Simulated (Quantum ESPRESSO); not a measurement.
## CsGeBr3 under changes of volume

One of the cells (36.403 Å³/atom); the others are scaled copies at fixed shape and fractional positions:

```
CELL_PARAMETERS angstrom
3.96928 2.29167 3.33497
-3.96928 2.29167 3.33497
0.00000 -4.58333 3.33497
ATOMIC_POSITIONS crystal
Cs 0.00130 0.00130 0.00130
Br 0.50547 0.02867 0.50547
Br 0.50547 0.50547 0.02867
Br 0.02867 0.50547 0.50547
Ge 0.47708 0.47708 0.47708
```

The cell comes from a database or a generator and needn't be the stable form of this composition.

* Program: Quantum ESPRESSO 7.5
* Functional: LDA
* Potentials or basis: GBRV 1.5 LDA
* Cutoff: 612 eV
* Density cutoff: 4898 eV
* k mesh: 5 × 5 × 5
* Occupations: fermi-dirac, width 0.05 eV
* Spin: no spin polarisation

```csv
volume (Å³/atom),energy over the lowest point (meV/atom),pressure (GPa),gap on the mesh (eV),largest force (eV/Å)
34.219,0.00,-0.7,2.10,0.526
34.947,3.98,-1.2,2.12,0.373
35.675,10.03,-1.6,2.14,0.231
36.403,17.90,-2.0,2.16,0.096
37.131,?,?,?,?
37.859,38.32,-2.6,2.20,0.149
38.587,50.51,-2.8,2.21,0.261
```

**Question.** What does the run at 37.131 Å³/atom give?

**Answer.** Energy over the lowest point 27.39 meV/atom; pressure -2.3 GPa; gap on the mesh 2.18 eV; largest force 0.052 eV/Å.

Worked out: A Birch-Murnaghan fit of order 3 (a polynomial in V^(-2/3)) to the other rows has its minimum at 33.38 Å³/atom, just outside them, with B0 = V·E''(V) = 27 GPa and B' = 4.6 at fixed shape and positions, which overstates the stiffness. It gives 27.39 meV/atom at 37.131 Å³/atom, against the run's 27.39, and -dE/dV = -2.3 GPa, against -2.3. A straight line through the other rows of the gap, of slope 0.942 eV per unit of ln V (its deformation potential), gives 2.18 eV, against the run's 2.18.

Energies are extrapolated to zero smearing.

Caveats: spin-orbit coupling is left out, which moves the levels of the heavy elements; an odd mesh through Γ misses points on the zone boundary, where band edges often lie.

Timing: 7 timed runs behind this (LDA single point; inputs of 5 atoms) took 40 to 45 s of wall time each (median 43 s), on 2 MPI ranks of Arm Neoverse V2. Launch command: `OMP_NUM_THREADS=1 mpirun -n 2 pw.x -nk 2 -in pw.in > pw.out`. The hosts were shared with other jobs.
